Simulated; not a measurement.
A crystal relaxed with r2SCAN has space group Pa-3 (No. 205) and a = 5.313 Å.

```tsv
atom	site	x	y	z
Xx	4b	0.5000	0.0000	0.0000
O	8c	0.0807	0.4193	0.5807
```

The r2SCAN gap is indirect, 1.90 eV (Γ to k = (-0.120, -0.115, 0.115)), below the direct gap of 1.95 eV at Γ–X (0.33 of the way from Γ). The HSE06 gap is indirect, 3.15 eV (Γ to k = (-0.120, -0.115, 0.115)), below the direct gap of 3.19 eV at Γ–X (0.30 of the way from Γ). Meshes: r2SCAN 6×6×6, HSE06 4×4×4. r2SCAN's ε∞ is 3.9 in all directions.

Task: Which element is Xx?
A. Mg
B. Zn
C. Cd
D. Hg

Result: C. Xx is Cd: CdO2 (Pa-3) from a database of computed structures. Cd has 6 O at 2.31 Å; O has 1 O at 1.49 Å and 3 Cd at 2.31 Å.

Calculated for a static, non-magnetic cell.

Spin-orbit coupling is left out.

Where an edge lies off the special points, it is a point of the mesh or the k point where a search put PBE's edge or least direct gap, reused for the other functionals, whose own edges may lie a little apart.

Coordinates of k points refer to the reciprocal vectors of the primitive cell of the runs.

The meshes of the hybrids are coarse, so their gaps aren't converged to the digits shown.

For a response run the program warns that the ground state's bands aren't all converged, so ε∞ carries an extra error.

Time and hardware: 7 timed runs behind this (inputs of 12 atoms) needed 10 s to 2 min of wall time each (median 46 s), on one NVIDIA H100 GPU, with 2 threads of AMD EPYC 7R13 (Zen 3). For example: r2SCAN single point, 10 s; HSE06 single point, 2 min. The times give a sense of scale, and aren't a controlled comparison. The hosts were shared, so the times are rough. The program was a development build.
